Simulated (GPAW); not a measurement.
Crystal: Sr3SnO.

```
Sn Sr O
1.0
     5.12000    0.00000    0.00000
     0.00000    5.12000    0.00000
     0.00000    0.00000    5.12000
Sn Sr O
1 3 1
Direct
  0.00000 0.00000 0.00000
  0.50000 0.50000 0.00000
  0.50000 0.00000 0.50000
  0.00000 0.50000 0.50000
  0.50000 0.50000 0.50000
```

| Property | Result |
| --- | --- |
| Program | GPAW 26.7.0 |
| Task | relaxation of cell and atoms |
| Functional | revPBE |
| Dispersion | D4 |
| Potentials or basis | the program's PAW data sets (release 1.2.1) made for this functional |
| Cutoff | 800 eV |
| Basis | pw |
| k mesh | 5 × 5 × 5 |
| Occupations | fermi-dirac, width 0.05 eV |
| Spin | no spin polarisation |

At the start: pressure 1.3 GPa; volume 26.84 Å³/atom.

Task: Where does the relaxation end?

Result: Over 3 steps the energy falls by 3.2 meV/atom and the volume is 27.60 Å³/atom (+2.8 %); space group Pm-3m (No. 221, to 0.05 Å).

The path:
```
step  energy change (eV)  largest force (eV/Å)  pressure (GPa)  volume (Å³)
   1              0.0000                0.0000            1.32       134.22
   2             -0.0021                0.0000            1.23       134.47
   3             -0.0161                0.0000            0.03       138.00
```

Final structure:
```
CELL_PARAMETERS angstrom
5.16770 0.00000 0.00000
0.00000 5.16770 0.00000
0.00000 0.00000 5.16770
ATOMIC_POSITIONS crystal
Sn 0.00000 0.00000 0.00000
Sr 0.50000 0.50000 0.00000
Sr 0.50000 0.00000 0.50000
Sr 0.00000 0.50000 0.50000
O 0.50000 0.50000 0.50000
```

Caveat: the real-space grid changes only in steps as the cell moves; pairwise dispersion overbinds metals, which lowers pressure and volume.

Time and hardware: the revPBE+D4 cell relaxation behind this (5 atoms in its input) needed 2.2 min on one thread of Intel Xeon Platinum 8375C (Ice Lake). The host was shared with other jobs.
